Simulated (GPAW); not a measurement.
Au:

```
Au
1.0
     0.00000    2.03500    2.03500
     2.03500    0.00000    2.03500
     2.03500    2.03500    0.00000
Au
1
Direct
  0.00000 0.00000 0.00000
```

```yaml
Program: GPAW 26.7.0
Task: relaxation of cell and atoms
Functional: BLYP
Potentials_or_basis: PAW data sets generated in the run's folder for this functional
Cutoff: 600 eV
Basis: pw
k_mesh: 11 × 11 × 11
Occupations: fermi-dirac, width 0.05 eV
Spin: no spin polarisation
```

At the start: pressure 25.4 GPa; volume 16.85 Å³/atom.

How do energy, volume and symmetry change on relaxing?

Over 16 steps the energy falls by 186.0 meV/atom and the volume is 19.64 Å³/atom (+16.5 %); space group Fm-3m (No. 225, to 0.05 Å).

The path:
| step | energy change (eV) | largest force (eV/Å) | pressure (GPa) | volume (Å³) |
| --- | --- | --- | --- | --- |
| 1 | 0.0000 | 0.0000 | 25.37 | 16.85 |
| 2 | -0.1479 | 0.0000 | 9.54 | 18.26 |
| 3 | -0.1767 | 0.0000 | -3.57 | 20.44 |
| 4 | -0.1782 | 0.0000 | -3.29 | 20.37 |
| 5 | -0.1808 | 0.0000 | -2.74 | 20.24 |
| 6 | -0.1835 | 0.0000 | -1.93 | 20.05 |
| 7 | -0.1855 | 0.0000 | -0.90 | 19.83 |
| 8 | -0.1859 | 0.0000 | 0.30 | 19.60 |
| 9 | -0.1859 | 0.0000 | 0.29 | 19.60 |
| 10 | -0.1860 | 0.0000 | 0.27 | 19.60 |
| 11 | -0.1860 | 0.0000 | 0.25 | 19.61 |
| 12 | -0.1860 | 0.0000 | 0.23 | 19.61 |
| 13 | -0.1860 | 0.0000 | 0.19 | 19.62 |
| 14 | -0.1860 | 0.0000 | 0.16 | 19.62 |
| 15 | -0.1860 | 0.0000 | 0.12 | 19.63 |
| 16 | -0.1860 | 0.0000 | 0.07 | 19.64 |

Final structure:
```yaml
crystal:
  lattice:
    - [0.00000, 2.14148, 2.14148]
    - [2.14148, 0.00000, 2.14148]
    - [2.14148, 2.14148, 0.00000]
  atoms:
    - { symbol: Au, position: [0.00000, 0.00000, 0.00000] }
```

Caveat: with this Au data set, volumes or pressures lay over 1.5 % or 2 GPa off other programs in two to four cells of ten; the real-space grid changes only in steps as the cell moves; the volume moved by over 15 % at a fixed basis, so the end points are rough; the volume moved by +17 % from the deposited cell, more than functionals usually miss.

The BLYP cell relaxation behind this needed 2.5 min (wall time) on one thread of Arm Neoverse V1. The host was shared with other jobs.
